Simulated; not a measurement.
A relaxation computed with an electronic-structure code, from input to last step.

```yaml
crystal:
  lattice:
    - [4.1197464614, 0.0, 0.0]
    - [-2.0598732307, 3.5678050927, 0.0]
    - [0.0, 0.0, 5.7481202955]
  atoms:
    - { symbol: Sn, position: [0.3333333333, 0.6666666667, 0.25] }
    - { symbol: Sn, position: [0.6666666667, 0.3333333333, 0.75] }
    - { symbol: Ir, position: [0.0, 0.0, 0.0] }
    - { symbol: Ir, position: [0.0, 0.0, 0.5] }
basis:
  ecutwfc: 420
kpoints:
  mp_grid: { grid: [12, 12, 8] }
hamiltonian:
  xc: pbe
scf:
  occupations: { method: gaussian, width: 0.1 }
output:
  forces: true
  stress: true
  eigenvalues: true
relax:
  adjacent_minimum: "off"
  f_tol: 0.01
  max_steps: 30
  cell: { stress_tol: 0.1, fix: [volume] }
```

```bash
dft run input.yaml --threads 1 --pin off --max-ram 2560MiB --backend cpu --events-out ev --progress --plain --runs-dir out
```

Theory: DFT PBE, scalar-relativistic, plane waves, PAW.

The volume is held at 1.06 times that of the relaxed cell.

Of 4 frames 3 are shown, positions in Å and forces in eV/Å; the SCF threshold varies from step to step. Steps run on the plane waves of an earlier cell, with a Pulay correction in the pressure. The basis is chosen afresh for the last frame, the zero of the energies, and at times for earlier ones too; energy and pressure step there, also at an unchanged geometry.

```xyz
4
Lattice="4.1197 0.0000 0.0000 -2.0599 3.5678 0.0000 0.0000 0.0000 5.7481" Properties=species:S:1:pos:R:3:forces:R:3 pbc="T T T" step=1 free_energy_over_end_meV_per_atom=0.17 pressure_GPa=-7.76
Sn    0.0000    2.3785    1.4370    0.0000    0.0000    0.0000
Sn    2.0599    1.1893    4.3111    0.0000    0.0000    0.0000
Ir    0.0000    0.0000    0.0000    0.0000    0.0000    0.0000
Ir    0.0000    0.0000    2.8741    0.0000    0.0000    0.0000
4
Lattice="4.1341 0.0000 0.0000 -2.0670 3.5802 0.0000 0.0000 0.0000 5.7083" Properties=species:S:1:pos:R:3:forces:R:3 pbc="T T T" step=2 free_energy_over_end_meV_per_atom=0.10 pressure_GPa=-7.60
Sn    0.0000    2.3868    1.4271    0.0000    0.0000    0.0000
Sn    2.0670    1.1934    4.2812    0.0000    0.0000    0.0000
Ir    0.0000    0.0000    0.0000    0.0000    0.0000    0.0000
Ir    0.0000    0.0000    2.8542    0.0000    0.0000    0.0000
4
Lattice="4.1278 0.0000 0.0000 -2.0639 3.5748 0.0000 0.0000 0.0000 5.7256" Properties=species:S:1:pos:R:3:forces:R:3 pbc="T T T" step=4 free_energy_over_end_meV_per_atom=0.00 pressure_GPa=-7.67
Sn    0.0000    2.3832    1.4314    0.0000    0.0000    0.0000
Sn    2.0639    1.1916    4.2942    0.0000    0.0000    0.0000
Ir    0.0000    0.0000    0.0000    0.0000    0.0000    0.0000
Ir    0.0000    0.0000    2.8628    0.0000    0.0000    0.0000
```

It took 44 s on 1 thread of Intel(R) Xeon(R) Platinum 8488C (Sapphire Rapids), with other jobs on the host, peak memory 0.55 GiB.

Spin–orbit coupling is left out, which can shift energies with elements as heavy as these.